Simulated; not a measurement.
Runs of the program on MoPt2. It takes space group Immm (No. 71, orthorhombic). Conventional cell: a = 2.748 Å, b = 3.915 Å, c = 8.238 Å, α = 90.00°, β = 90.00°, γ = 90.00°. Around Pt (site symmetry mm2) lie 3 Pt at 2.42 to 2.75 Å and 4 Mo at 2.68 Å. Around Mo (site symmetry mmm) lie 10 Pt at 2.68 to 2.91 Å and 2 Mo at 2.75 Å.

```csv
task,level,k mesh,cutoff (eV),basis error allowed,pressure (GPa),V0 of scaled cells (Å³/atom),B0 (GPa),largest force (eV/Å)
single point,PBEsol,12 × 12 × 12,374,0.001 eV/atom,11.4,-,-,(c)
equation of state,PBEsol,12 × 12 × 12,-,0.001 eV/atom,-,15.31,289,-
equation of state,LDA,12 × 12 × 12,-,0.002 eV/atom,-,(b),305,-
band structure,r2SCAN,12 × 12 × 12,347,0.002 eV/atom,16.7,-,-,5.10
band structure,PBEsol,9 × 9 × 9,347,0.002 eV/atom,11.4,-,-,(a)
```

Alike in all rows: potentials or basis all-electron LAPW, scalar-relativistic; no spin polarisation; cell as given; smearing fermi-dirac 0.05 eV.

Q: Estimate the missing entries.

A: (a) 4.91; (b) 15.05; (c) 4.94.

Caveats: forces of over 1 eV/Å show positions far from the minimum, so gaps and moduli don't describe the material at rest (some runs); the cell was scaled at fixed shape and fractional positions, which overstates the stiffness of a crystal with free parameters, most of all of layers and chains (some runs); the k mesh is thin for a metal, which can move the energy by tens of meV per atom (some runs).

Not every run made on this cell is shown here.

Wall times with 3 atoms in the input: PBEsol band structure, 96 s; r2SCAN band structure, 3.1 min; PBEsol single point, 3.2 min; LDA equation of state, 20 min; PBEsol equation of state, 21 min. They ran on 2 threads of Arm Neoverse V2. This isn't a like-for-like benchmark. The hosts were shared with other jobs. The program was a development build.
